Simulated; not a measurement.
TlBi2 under pressure: fit and missing row

TlBi2, P6/mmm, a = 5.765 Å, c = 3.395 Å. The structure is a Materials Project entry; whether it is the stable form wasn't checked. The program: PBE, PAW, 420 eV, Γ-centred 9×9×12 mesh on 3 atoms, Gaussian smearing 0.10 eV; no spin polarisation. Cell and atoms are relaxed at each pressure, and no other structure is tried, so the rows at high pressure may lie past a change of phase.

| V (Å³/atom) | P (GPa) |
| --- | --- |
| 22.110 | 40.00 |
| 25.052 | 20.00 |
| ? | 9.99 |
| 29.546 | 5.00 |
| 31.173 | 1.99 |
| 32.580 | 0.00 |
| 34.471 | -1.99 |

Take V0 = 32.580 Å³/atom, fit the third-order Birch–Murnaghan form to the other rows, and predict the missing volume.

With the Eulerian strain f = ½[(V0/V)^(2/3) − 1] and y = P/[3f(1 + 2f)^(5/2)], the form is the line y = B0 + 1.5 B0 (B0′ − 4) f. Rows (f, y): 0.14746, 47.4; 0.09572, 44.9; 0.03367, 42.1; 0.01493, 41.3; -0.01846, 39.5. Means f = 0.05466, y = 43.040; Σ(Δf)² = 0.01766, ΣΔfΔy = 0.8287; the slope is their ratio. y = 40.48 + 46.92 f GPa, so B0 = 40.5 GPa and B0′ = 4 + 2 × (46.92)/(3 × 40.48) = 4.77. P = 9.99 GPa is met at f = 0.05844 (y = 43.22), so V = V0 (1 + 2f)^(−3/2) = 27.602 Å³/atom. The run gave 27.592 Å³/atom, so the fit is 0.010 Å³/atom too high, a small miss on the scale of the series.

The mesh isn't the same in all rows (9×9×12, 9×9×14). Spin–orbit coupling is left out, which can shift energies with elements as heavy as these.

Time and hardware: 7 of the runs behind this (inputs of 3 atoms) took 27 to 67 s of wall time each (median 56 s), on 1 to 2 threads of Arm Neoverse V2 (where recorded). Of these: PBE cell relaxation, 27 s on 2 threads. Some hosts were shared, so the times are rough. The program was a development build.
